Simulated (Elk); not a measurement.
**Moving the volume of the cell in BiTe**

```
CELL_PARAMETERS angstrom
0.00000 3.23500 3.23500
3.23500 0.00000 3.23500
3.23500 3.23500 0.00000
ATOMIC_POSITIONS crystal
Bi 0.00000 0.00000 0.00000
Te 0.50000 0.50000 0.50000
```

Kept alike: task band structure; functional PBEsol; k mesh 7 × 7 × 7; occupations fermi-dirac, width 0.05 eV; no spin polarisation. Program: Elk, all-electron APW+lo. The mesh is that of the run's cell of 2 atoms. No spin-orbit coupling.

| volume of cell, f (times the cell shown) | free energy over the lowest row (meV/atom) |
| --- | --- |
| 0.85 | 103.44 |
| 0.9 | 29.96 |
| 0.95 | 0.00 |
| 1 | 2.47 |
| 1.05 | 31.03 |
| 1.1 | 77.41 |

The cell shown is the unstrained one; x, y and z are its Cartesian axes; atoms keep their fractions. For a metal such a mesh leaves the last digits unconverged.

The free energy is lowest at 0.95, and 103.44 meV an atom higher at 0.85.

Run times: 6 timed runs behind this (PBEsol band structure; inputs of 2 atoms) needed 11 to 12 s of wall time each (median 11 s), on 2 threads of AMD EPYC 7R13 (Zen 3). Launch command: `OMP_NUM_THREADS=2 elk`. The hosts were shared with other jobs.
